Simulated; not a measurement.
# Mg2Zn: what symmetry allows forces and stress to be

```yaml
crystal:
  lattice:
    - [3.02575, 0.00000, 0.00000]
    - [-1.51288, 2.62038, 0.00000]
    - [0.00000, 0.00000, 14.70467]
  atoms:
    - { symbol: Mg, position: [0.00000, 0.00000, 0.50000] }
    - { symbol: Mg, position: [0.66667, 0.33333, 0.31587] }
    - { symbol: Mg, position: [0.66667, 0.33333, 0.00000] }
    - { symbol: Mg, position: [0.66667, 0.33333, 0.68413] }
    - { symbol: Zn, position: [0.00000, 0.00000, 0.16568] }
    - { symbol: Zn, position: [0.00000, 0.00000, 0.83432] }
```

Theory: DFT PBE, scalar-relativistic, plane waves, PAW.

Cutoff 420 eV; k points 15×15×4 on the computed 6-atom cell (Γ-centred); Gaussian smearing, width 0.10 eV; no spin polarisation.

This distorted cell has space group P-6m2, with 12 operations.

Problem. Without a calculation: in which directions can each atom feel a force?

Solution. A force must be left unchanged by every operation that keeps its atom in place, so it lies in the space that those operations leave fixed. Atoms that the group maps onto each other feel forces of one size.
```csv
atom,site symmetry,operations at the site,equivalent to atom,allowed force (Cartesian)
Mg1,-6m2,12,1,none
Mg2,3m.,6,2,"along (0.00, 0.00, 1.00)"
Mg3,-6m2,12,3,none
Mg4,3m.,6,2,"along (0.00, 0.00, 1.00)"
Zn5,3m.,6,5,"along (0.00, 0.00, 1.00)"
Zn6,3m.,6,5,"along (0.00, 0.00, 1.00)"
```

That leaves 2 independent force components of 18. A relaxation in this cell that keeps the symmetry moves the atoms in these directions alone.

Problem. And the stress tensor?

Solution. It must be invariant under the point group, which leaves 2 independent components: yz, xz, xy vanish; xx = yy.

Problem. Do the computed values obey this?

Solution. Yes. Forces (eV/Å):
```
Mg1  0.000  0.000  0.000
Mg2  0.000  0.000  0.228
Mg3  0.000  0.000  0.000
Mg4  0.000  0.000 -0.228
Zn5  0.000  0.000 -0.418
Zn6  0.000  0.000  0.418
```

Stress (GPa, compression positive, xx yy zz yz xz xy): 3.01 3.01 -0.92 0.00 0.00 0.00. The program imposes the same operations on density, forces and stress, so this confirms the analysis and is no independent test of the calculation.

The PBE single point behind this (6 atoms in its input) took 53 s of wall time on one thread (processor not recorded). The program was a development build.
